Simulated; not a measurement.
**I: what changed settings do**

The reference input for the program (plane-wave DFT with PAW):

```yaml
crystal:
  lattice:
    - [2.5383465792, -3.7066249365, 0.0]
    - [2.5383465792, 3.7066249365, 0.0]
    - [-1.620874837, 0.0, 2.3810977968]
  atoms:
    - { symbol: I, position: [0.5, 0.5, 0.5] }
basis:
  ecutwfc: 420
kpoints:
  mp_grid: { grid: [4, 4, 6] }
hamiltonian:
  xc: pbe
scf:
  occupations: { method: gaussian, width: 0.1 }
output:
  forces: true
  stress: true
  eigenvalues: true
```

Command:

```bash
dft run input.yaml --threads 1 --pin off --max-ram 1331MiB --backend cpu --events-out ev --progress --plain --runs-dir out
```

The run converges in 6 SCF iterations on 34 irreducible k-points: pressure 1.00 GPa, no gap.

Settings here are deliberately varied, not converged. Each trial's input is given as a difference from the reference's; energies are extrapolated to zero smearing where there is one, and pressure is positive in compression.

**Question.** Trial 1:

```diff
 basis:
-  ecutwfc: 420
+  ecutwfc: "44 Ry"
 scf:
-  occupations: { method: gaussian, width: 0.1 }
+  occupations: { method: cold, width: 0.032 }
+  max_iter: 300
```

How does this run end?

**Answer.** The run converges in 7 SCF iterations on 34 irreducible k-points: energy 0.13 meV per atom above the reference, pressure 0.94 GPa, no gap.

**Question.** Trial 2:

```diff
 hamiltonian:
-  xc: pbe
+  xc: lda
 scf:
+  max_iter: 88
 output:
+  force: true
```

How does this run end?

**Answer.** The program refuses the input:

```text
Error: YAML parse error: error: line 21 column 3: unknown field `force`, expected one of write_density, write_potential, write_potential_components, volumetric_format, write_bands, fatbands, populations, hubbard, elf, band_densities, bader, dos, optics, efg, charged_corrections, wannier …
```

Next try, without the unknown key:

```diff
 output:
-  force: true
```

The run converges in 6 SCF iterations on 34 irreducible k-points: pressure -1.39 GPa, no gap.

**Question.** Trial 3:

```diff
 basis:
+  ecutrho_ratio: 8
```

How does this run end?

**Answer.** The run converges in 6 SCF iterations on 34 irreducible k-points: energy 0.01 meV per atom above the reference, pressure 1.00 GPa, no gap.

**Question.** Trial 4:

```diff
+magnetization:
+  spin_polarized: true
+  initial_magnetization: 4.0
+  spin_locking: { lock_magnetization: hard }
```

How does this run end?

**Answer.** The run converges in 11 SCF iterations on 34 irreducible k-points: energy 11.85 eV per atom above the reference, pressure 13.77 GPa, no gap, cell moment 4.00 μB. It warns that the SCF threshold is loose for the stress.

**Question.** Trial 5:

```diff
 basis:
-  ecutwfc: 420
+  ecutwfc: 400
 kpoints:
-  mp_grid: { grid: [4, 4, 6] }
+  mp_grid: { kspacing: 0.81 }
 hamiltonian:
-  xc: pbe
+  xc: blyp
 scf:
+  n_extra_bands: 12
+  max_iter: 79
+phonons:
+  method: fd
```

What does the program give?

**Answer.** The program refuses the input:

```text
Error: invalid value for `phonons.supercell`: required by the finite-displacement method on a deck with neither qmesh nor qpoints — the diagonal repeat sets the real-space truncation of the force constants; set supercell: [n1, n2, n3], or qmesh: [n1, n2 …
```

Next try, with these keys changed back:

```diff
-phonons:
-  method: fd
```

The run converges in 6 SCF iterations on 14 irreducible k-points: pressure 5.42 GPa, no gap. It warns that the cutoff lies under the recommended one, 420 eV for these potentials.

**Question.** Trial 6:

```diff
-basis:
-  ecutwfc: 420
+basis: {}
 hamiltonian:
-  xc: pbe
+  xc: r2scan
 scf:
+  lower_state_search: standard
+  max_iter: 30
+  convergence: { dr2_threshold: "1e-8 eV" }
```

What happens?

**Answer.** The run converges in 6 SCF iterations on 34 irreducible k-points: at 500 eV, the cutoff that these potentials take when none is typed, pressure 0.32 GPa, no gap. It warns that the SCF threshold is loose for the stress.

Wall times, where recorded: BLYP single point, 2 s; LDA single point, 2.5 s; PBE single point (4 runs), 2.6 to 7.3 s each; r2SCAN single point, 9.1 s. They ran on one thread (processor not recorded). Each time covers all that its run computed. The program was a development build.
